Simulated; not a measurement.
# Eu2BBrN2: frames of a relaxation, B_Eu+Eu_B, charge +0, started again with the moment and shell of the trivalent ion

Level of theory: PBE+U (Eu 6 eV), collinear spin, scalar-relativistic; plane waves to 420 eV (PAW set soft_2), k-mesh 2×2×2.

Positions in Å and forces in eV/Å; free energies count from the last frame.

```
24
Lattice="4.089 -7.082 0.000 -4.089 -7.082 0.000 0.000 -4.721 -8.996" Properties=species:S:1:pos:R:3:forces:R:3 pbc="T T T" step=1 dE=0.143eV
B     0.201   -2.646   -4.597   -0.004    0.011   -0.092
Eu    2.758   -4.245   -4.261   -0.080   -0.348   -0.326
B    -2.480   -6.040   -4.340    0.040    0.033   -0.095
B    -0.065   -8.767   -4.476    0.176    0.156   -0.500
Br    0.098   -7.203    0.025   -0.011    0.006   -0.011
Br   -2.084   -3.718   -0.529   -0.006   -0.030    0.000
Br    1.871   -3.623    0.199    0.023   -0.011   -0.068
Br   -0.167   -0.324    0.131    0.024   -0.021    0.061
B    -0.100  -13.220   -2.679   -0.322   -0.291    0.256
Eu   -2.073   -8.526   -1.986   -0.033    0.014    0.094
Eu    2.256   -8.520   -2.501   -0.029   -0.247    0.025
Eu    0.110   -5.386   -2.416   -0.038   -0.022    0.085
Eu    0.140   -6.818   -6.441   -0.230   -0.167   -0.165
Eu    1.931  -10.571   -6.638    0.074    0.033   -0.083
Eu   -2.217  -10.484   -7.233   -0.020   -0.036   -0.087
Eu   -0.191  -14.045   -6.722    0.047   -0.113   -0.114
N    -0.101  -16.469   -5.862    0.059   -0.046    0.065
N    -2.017  -12.660   -6.127    0.447    0.731    0.767
N     1.943  -12.882   -5.585   -0.074    0.032    0.095
N    -0.050   -9.399   -5.683   -0.333   -0.294    0.676
N     0.515   -2.994   -3.318    0.121   -0.072    0.003
N     2.687   -6.133   -2.487    0.439    0.727   -0.591
N    -2.842   -6.250   -3.017   -0.147    0.122   -0.028
N    -0.027   -8.006   -3.362   -0.122   -0.167    0.032
```

```
24
Lattice="4.089 -7.082 0.000 -4.089 -7.082 0.000 0.000 -4.721 -8.996" Properties=species:S:1:pos:R:3:forces:R:3 pbc="T T T" step=3 dE=0.010eV
B     0.215   -2.652   -4.601    0.000    0.000    0.034
Eu    2.753   -4.258   -4.281    0.060    0.070    0.124
B    -2.478   -6.039   -4.342   -0.007   -0.011    0.040
B    -0.079   -8.776   -4.465    0.077    0.044   -0.318
Br    0.098   -7.201    0.021    0.000   -0.009    0.012
Br   -2.085   -3.722   -0.534   -0.001    0.004   -0.001
Br    1.876   -3.626    0.195    0.007   -0.001    0.007
Br   -0.169   -0.331    0.139   -0.009    0.002   -0.008
B    -0.104  -13.219   -2.694   -0.254   -0.103    0.134
Eu   -2.079   -8.525   -1.979    0.037   -0.020   -0.036
Eu    2.254   -8.518   -2.509   -0.033   -0.039   -0.009
Eu    0.109   -5.378   -2.419   -0.002   -0.031    0.017
Eu    0.148   -6.826   -6.431   -0.061   -0.051   -0.002
Eu    1.933  -10.568   -6.639   -0.003    0.011    0.002
Eu   -2.216  -10.489   -7.234    0.007    0.016   -0.023
Eu   -0.188  -14.045   -6.725    0.011   -0.032   -0.013
N    -0.095  -16.473   -5.864   -0.005    0.012   -0.019
N    -1.989  -12.616   -6.053    0.020    0.019   -0.066
N     1.944  -12.874   -5.584    0.003   -0.009   -0.022
N    -0.095   -9.468   -5.635   -0.047    0.037    0.280
N     0.540   -3.003   -3.326   -0.043    0.022   -0.021
N     2.680   -6.075   -2.558    0.297    0.099   -0.078
N    -2.846   -6.257   -3.021   -0.025    0.064   -0.063
N    -0.033   -7.992   -3.367   -0.031   -0.097    0.030
```

```
24
Lattice="4.089 -7.082 0.000 -4.089 -7.082 0.000 0.000 -4.721 -8.996" Properties=species:S:1:pos:R:3:forces:R:3 pbc="T T T" step=7 dE=0.000eV
B     0.205   -2.650   -4.600    0.006   -0.002   -0.002
Eu    2.765   -4.245   -4.262   -0.006   -0.003    0.027
B    -2.482   -6.040   -4.344   -0.003    0.002    0.008
B    -0.065   -8.769   -4.485   -0.006    0.013    0.012
Br    0.097   -7.205    0.022    0.002    0.004   -0.008
Br   -2.089   -3.718   -0.524    0.006   -0.002   -0.005
Br    1.879   -3.622    0.197    0.001   -0.002   -0.003
Br   -0.161   -0.324    0.134   -0.006    0.003   -0.005
B    -0.107  -13.228   -2.682    0.015    0.004   -0.007
Eu   -2.075   -8.529   -1.989   -0.004   -0.010   -0.002
Eu    2.253   -8.528   -2.502   -0.001   -0.003   -0.005
Eu    0.107   -5.393   -2.427    0.013    0.011   -0.002
Eu    0.144   -6.822   -6.445    0.015    0.003   -0.002
Eu    1.933  -10.570   -6.642    0.011    0.010   -0.003
Eu   -2.208  -10.483   -7.228   -0.008    0.001   -0.005
Eu   -0.189  -14.046   -6.722   -0.010   -0.010    0.002
N    -0.098  -16.471   -5.865   -0.006    0.002    0.001
N    -1.986  -12.605   -6.047   -0.002    0.001   -0.009
N     1.947  -12.881   -5.586   -0.002   -0.001    0.005
N    -0.097   -9.470   -5.640   -0.001   -0.014   -0.006
N     0.520   -2.998   -3.323   -0.003   -0.005    0.005
N     2.683   -6.067   -2.557   -0.013    0.001    0.005
N    -2.850   -6.251   -3.023    0.000    0.000   -0.008
N    -0.030   -8.016   -3.365    0.000   -0.005    0.006
```

Caveats: open f or d shells may hold a state above the lowest.

Cost: 4 timed runs behind this (inputs of 6 to 24 atoms) needed 6.3 to 46 s of wall time each, on 8 threads of AMD EPYC 9R45 (Zen 5). Among them: PBE+U single point (24 atoms), 6.9 s; PBE+U cell relaxation (6 atoms), 23 s; PBE+U relaxation (24 atoms), 46 s. Launch command: `dft run input.yaml --threads 8 --pin off --max-ram 14336MiB --backend cpu --events-out ev --progress --plain --runs-dir out`. Each time covers all that its run computed. The hosts were shared, and the program was a development build.
